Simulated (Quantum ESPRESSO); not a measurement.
## CeO2 under changes of volume

One of the cells (13.175 Å³/atom); the others are scaled copies at fixed shape and fractional positions:

```
Ce O
1.0
     0.00000    2.70365    2.70365
     2.70365    0.00000    2.70365
     2.70365    2.70365    0.00000
Ce O
1 2
Direct
  0.00000 0.00000 0.00000
  0.75000 0.75000 0.75000
  0.25000 0.25000 0.25000
```

- Program: Quantum ESPRESSO 7.5
- Functional: vdW-DF2
- Potentials or basis: SSSP 1.3 efficiency PBE
- Cutoff: 748 eV
- Density cutoff: 5987 eV
- k mesh: 6 × 6 × 6
- Occupations: fermi-dirac, width 0.05 eV
- Spin: collinear spin, ferromagnetic start
- Starting moments: [1.0, 0.0, 0.0] μB

```tsv
volume (Å³/atom)	energy over the lowest point (meV/atom)	pressure (GPa)	gap on the mesh (eV)
12.385	?	?	?
12.648	143.63	29.5	2.13
12.912	99.38	24.0	2.07
13.175	63.64	19.1	2.01
13.439	35.66	14.6	1.94
13.702	14.68	10.6	1.88
13.966	0.00	6.9	1.83
```

What does the run at 12.385 Å³/atom give?

Energy over the lowest point 197.34 meV/atom; pressure 35.5 GPa; gap on the mesh 2.20 eV.

Worked out: A Birch-Murnaghan fit of order 3 (a polynomial in V^(-2/3)) to the other rows has no minimum within the range. It gives 197.14 meV/atom at 12.385 Å³/atom, against the run's 197.34, and -dE/dV = 35.6 GPa, against 35.5. A straight line through the other rows of the gap, of slope -3.09 eV per unit of ln V, extrapolates to 2.20 eV, against the run's 2.20.

Energies are extrapolated to zero smearing.

Caveats: the potentials were made for another functional, which shifts forces and pressure; the magnetic or orbital state may not be the lowest; spin-orbit coupling is left out, which moves the levels of the heavy elements; without U or exact exchange the f levels are misplaced, which can shift volumes.

A mesh can miss the band edges.

Run times: 7 timed runs behind this (vdW-DF2 single point; inputs of 3 atoms) took 2.1 to 3.2 min of wall time each (median 2.7 min), on one thread of Arm Neoverse V2. Launch command: `OMP_NUM_THREADS=1 pw.x -in pw.in > pw.out`. The hosts were shared with other jobs.
